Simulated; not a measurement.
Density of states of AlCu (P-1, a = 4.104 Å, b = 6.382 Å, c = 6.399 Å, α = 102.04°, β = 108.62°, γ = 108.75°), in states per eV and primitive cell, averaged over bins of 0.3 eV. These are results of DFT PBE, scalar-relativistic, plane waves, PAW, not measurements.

Plane waves to 420 eV, a k mesh through Γ of 10×6×6 on the computed 10-atom cell and Gaussian smearing (0.10 eV); no spin polarisation.

The cell is relaxed at this level. The states (both spins) are summed by tetrahedra on a 15×9×9 mesh at the self-consistent density. Energies are bin centres; the table starts no lower than −8 eV and ends at 6 eV, or lower where the solved bands end.

It is a metal at this level.

```
E − E_F (eV) total Cu 3d Al 3p Al 3s Cu 4s
       -7.90   1.84   0.10   0.72   0.58   0.42
       -7.60   2.07   0.15   0.81   0.65   0.43
       -7.30   2.25   0.23   0.85   0.74   0.40
       -7.00   2.69   0.37   0.96   0.94   0.39
       -6.70   2.75   0.52   0.88   1.00   0.32
       -6.40   3.02   0.76   0.95   0.98   0.29
       -6.10   4.26   1.57   1.15   1.17   0.32
       -5.80   4.68   2.24   1.12   0.93   0.34
       -5.50   5.67   3.14   1.31   0.81   0.37
       -5.20   7.20   4.76   1.48   0.51   0.40
       -4.90  12.76   9.96   1.81   0.38   0.55
       -4.60  23.48  20.69   1.85   0.33   0.50
       -4.30  22.72  20.88   1.39   0.18   0.15
       -4.00  24.69  22.63   1.59   0.16   0.20
       -3.70  27.98  26.06   1.36   0.25   0.18
       -3.40  26.45  24.99   0.93   0.27   0.16
       -3.10  11.99  10.15   1.08   0.39   0.26
       -2.80   5.52   3.40   1.30   0.44   0.28
       -2.50   4.79   2.30   1.70   0.44   0.23
       -2.20   4.73   1.75   2.15   0.46   0.22
       -1.90   4.30   1.33   2.21   0.41   0.18
       -1.60   3.88   1.04   2.13   0.36   0.17
       -1.30   3.59   0.87   2.01   0.36   0.16
       -1.00   2.90   0.62   1.64   0.32   0.14
       -0.70   2.70   0.52   1.51   0.33   0.14
       -0.40   2.37   0.41   1.35   0.29   0.12
       -0.10   2.18   0.33   1.26   0.27   0.11
        0.20   2.34   0.33   1.31   0.32   0.14
        0.50   2.18   0.27   1.20   0.33   0.15
        0.80   2.58   0.32   1.15   0.60   0.26
        1.10   2.85   0.32   1.11   0.78   0.37
        1.40   3.50   0.35   1.27   0.96   0.57
        1.70   3.99   0.34   1.48   0.99   0.71
        2.00   4.38   0.33   1.73   0.95   0.82
        2.30   4.34   0.29   1.82   0.85   0.76
        2.60   3.98   0.23   1.72   0.69   0.67
        2.90   3.90   0.19   1.67   0.64   0.66
        3.20   3.82   0.17   1.63   0.60   0.63
        3.50   4.33   0.16   1.80   0.66   0.69
        3.80   4.03   0.13   1.66   0.61   0.61
        4.10   4.04   0.12   1.66   0.59   0.61
        4.40   4.25   0.11   1.74   0.58   0.63
        4.70   4.43   0.10   1.85   0.57   0.61
        5.00   4.12   0.09   1.73   0.48   0.54
        5.30   4.13   0.08   1.74   0.45   0.55
        5.60   4.52   0.08   1.92   0.45   0.57
```

The columns after the total are the Löwdin projections on the occupied valence shells of the potentials. The rest of the total lies in shells that are empty in the free atom, which aren't projected, and between the atoms.

Whether AlCu exists in this form wasn't checked.

Cost: 1 run of about 13 core-minutes, on Arm Neoverse V1 (shared hosts).